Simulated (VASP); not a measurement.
A run of VASP 6.6.1 is set up as follows.

The input INCAR:

```
  PREC = Accurate
  ENCUT = 520
  EDIFF = 1E-6
  ISMEAR = -1
  SIGMA = 0.05
  LREAL = False
  LASPH = True
  NELM = 80
  ALGO = Normal
  ISIF = 2
  LWAVE = False
  LCHARG = False
  METAGGA = R2SCAN
  LMIXTAU = True
```

Contents of KPOINTS:

```
regular mesh
0
Gamma
  7 7 7
```

POSCAR

```
TlCl
1.0
    3.8340000000      0.0000000000      0.0000000000
    0.0000000000      3.8340000000      0.0000000000
    0.0000000000      0.0000000000      3.8340000000
Tl Cl
1 1
Direct
    0.0000000000      0.0000000000      0.0000000000
    0.5000000000      0.5000000000      0.5000000000
```

File KPOINTS_OPT:

```
path GXMGRX,MR
15
line-mode
reciprocal
 0.0000000000  0.0000000000  0.0000000000  G
 0.0000000000  0.5000000000  0.0000000000  X

 0.0000000000  0.5000000000  0.0000000000  X
 0.5000000000  0.5000000000  0.0000000000  M

 0.5000000000  0.5000000000  0.0000000000  M
 0.0000000000  0.0000000000  0.0000000000  G

 0.0000000000  0.0000000000  0.0000000000  G
 0.5000000000  0.5000000000  0.5000000000  R

 0.5000000000  0.5000000000  0.5000000000  R
 0.0000000000  0.5000000000  0.0000000000  X

 0.5000000000  0.5000000000  0.0000000000  M
 0.5000000000  0.5000000000  0.5000000000  R
```

Potentials or basis: VASP PAW PBE potentials, release 64 (Tl_d, Cl).

Run with:

```console
$ cat potpaw_PBE.64/Tl_d/POTCAR potpaw_PBE.64/Cl/POTCAR > POTCAR
$ mpirun -np 1 vasp_std > vasp.out
```

Question: Predict the band gap along the path.

Answer: 2.51 eV, direct.

Question: What does it give for the pressure?

Answer: 0.0 GPa.

Levels at the corners of the path, in eV from the valence-band top:
```csv
point,band 6,band 7,band 8,band 9,band 10,band 11,band 12,band 13,band 14
Γ,-10.03,-4.51,-1.61,-1.61,-1.61,8.35,8.35,8.35,8.37
X,-10.02,-5.51,-1.18,-1.18,0.00,2.51,7.05,7.05,9.35
X,-10.02,-5.51,-1.18,-1.18,0.00,2.51,7.05,7.05,9.35
M,-9.97,-3.33,-3.06,-3.06,-1.14,5.30,5.30,8.98,9.06
M,-9.97,-3.33,-3.06,-3.06,-1.14,5.30,5.30,8.98,9.06
Γ,-10.03,-4.51,-1.61,-1.61,-1.61,8.35,8.35,8.36,8.37
Γ,-10.03,-4.51,-1.61,-1.61,-1.61,8.35,8.35,8.35,8.37
R,-9.96,-2.12,-2.12,-2.12,-2.12,2.92,2.92,2.92,13.74
R,-9.96,-2.12,-2.12,-2.12,-2.12,2.92,2.92,2.92,13.74
X,-10.02,-5.51,-1.18,-1.18,0.00,2.51,7.05,7.05,9.35
M,-9.97,-3.33,-3.06,-3.06,-1.14,5.30,5.30,8.98,9.06
R,-9.96,-2.12,-2.12,-2.12,-2.12,2.92,2.92,2.92,13.74
```

Caveat: the PAW data sets were made with another functional, which shifts forces and pressure a little; spin-orbit coupling is left out, which moves the levels of the heavy elements.

Cost: the r2SCAN band structure behind this (2 atoms in its input) needed 1.8 min of wall time on one MPI rank of Intel Xeon Platinum 8559C (Emerald Rapids). The host was shared, so the time is rough.
